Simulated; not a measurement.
**NbN: course of a relaxation**

Method: DFT PBE, scalar-relativistic, plane waves, PAW. Settings: 420 eV cutoff, 12×12×12 k-mesh, Gaussian smearing of 0.10 eV, no spin polarisation.

What was changed in TaN: Ta → Nb on all its sites, cell and atoms relaxed.

Command:

```bash
dft run input.yaml --threads 1 --pin off --max-ram 2560MiB --backend cpu --events-out ev --progress --plain --runs-dir out
```

Input:

```yaml
crystal:
  lattice:
    - [5.2391728053, 0.0, 0.0]
    - [-2.6195864026, 4.5372567442, 0.0]
    - [0.0, 0.0, 2.9138483977]
  atoms:
    - { symbol: Nb, position: [0.3333333333, 0.6666666667, 0.5] }
    - { symbol: Nb, position: [0.6666666667, 0.3333333333, 0.5] }
    - { symbol: Nb, position: [0.0, 0.0, 0.0] }
    - { symbol: "N", position: [0.3907257329, 0.0, 0.0] }
    - { symbol: "N", position: [0.6092742671, 0.6092742671, 0.0] }
    - { symbol: "N", position: [0.0, 0.3907257329, 0.0] }
basis:
  ecutwfc: 420
kpoints:
  mp_grid: { grid: [12, 12, 12] }
hamiltonian:
  xc: pbe
scf:
  occupations: { method: gaussian, width: 0.1 }
output:
  forces: true
  stress: true
  eigenvalues: true
relax:
  adjacent_minimum: "off"
  f_tol: 0.01
  max_steps: 60
  cell: { stress_tol: 0.1 }
```

F is the free energy. Steps run on the plane waves of an earlier cell, but the last one, and at times one on the way, on a freshly chosen basis, so a repeated geometry can differ a little in energy.

Steps:

```tsv
step	F − F(1) (eV)	largest force component (eV/Å)	V (Å³/atom)	P (GPa)
1	0.0000	0.010	11.544	0.28
2	0.0002	0.002	11.560	-0.10
3	0.0001	0.004	11.557	-0.03
4	-0.0001	0.004	11.557	-0.02
```

Relaxed structure:

```cif
data_structure
_symmetry_space_group_name_H-M 'P 1'
_symmetry_Int_Tables_number 1
_cell_length_a 5.2411
_cell_length_b 5.2411
_cell_length_c 2.9149
_cell_angle_alpha 90.000
_cell_angle_beta 90.000
_cell_angle_gamma 120.000
_cell_volume 69.34
loop_
_atom_site_label
_atom_site_type_symbol
_atom_site_fract_x
_atom_site_fract_y
_atom_site_fract_z
_atom_site_occupancy
Nb1 Nb 0.33333 0.66667 0.50000 1
Nb2 Nb 0.66667 0.33333 0.50000 1
Nb3 Nb 0.00000 0.00000 0.00000 1
N1 N 0.39060 0.00000 0.00000 1
N2 N 0.60940 0.60940 0.00000 1
N3 N 0.00000 0.39060 0.00000 1
```

The structure is hexagonal, space group P-62m (No. 189). Conventional cell: a = 5.241 Å, b = 5.241 Å, c = 2.915 Å, α = 90.00°, β = 90.00°, γ = 120.00°. Nb (site symmetry -6) is surrounded by 6 N at 2.18 Å. Nb (site symmetry -62m) is surrounded by 3 N at 2.05 Å. N (site symmetry m2m) is surrounded by 5 Nb at 2.05 to 2.18 Å.

The run converged. Time: 53 s on 1 thread of Intel(R) Xeon(R) 6975P-C (Granite Rapids), on a shared host, peak memory 0.55 GiB.